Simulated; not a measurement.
Te2Pd: the effect of functional

The system is Te2Pd.

```
Te Pd
1.0
     4.02800    0.00000    0.00000
    -2.01400    3.48835    0.00000
     0.00000    0.00000    5.11800
Te Pd
2 1
Direct
  0.33333 0.66667 0.25000
  0.66667 0.33333 0.75000
  0.00000 0.00000 0.00000
```

Alike in all runs:

```yaml
Program: an electronic-structure code
Task: band structure
Potentials_or_basis: built-in PAW
Cutoff: "420 eV (not typed: the program's choice for these potentials)"
k_mesh: 8 × 8 × 5
Occupations: fermi-dirac, width 0.05 eV
Spin: no spin polarisation
```

```csv
functional,pressure (GPa),largest force (eV/Å)
LDA,0.9,0.61
PBEsol,?,?
RPBE,9.7,1.09
```

What does the run with functional PBEsol give?

Pressure 3.1 GPa; largest force 0.77 eV/Å.

Caveats: the PAW data sets come from PBE, with cores solved anew for the run's functional, which leaves a small shift of forces and pressure; forces of over 1 eV/Å show positions far from the minimum, so gaps and moduli don't describe the material at rest (some runs).

Runs at the PBE level aren't shown here.

Wall-clock times with 3 atoms in the input: RPBE band structure, 5.1 s; LDA band structure, 5.4 s; PBEsol band structure, 7.4 s. They ran on 2 threads of Arm Neoverse V2. Each time covers all that its run computed. The hosts were shared with other jobs. The program was a development build.
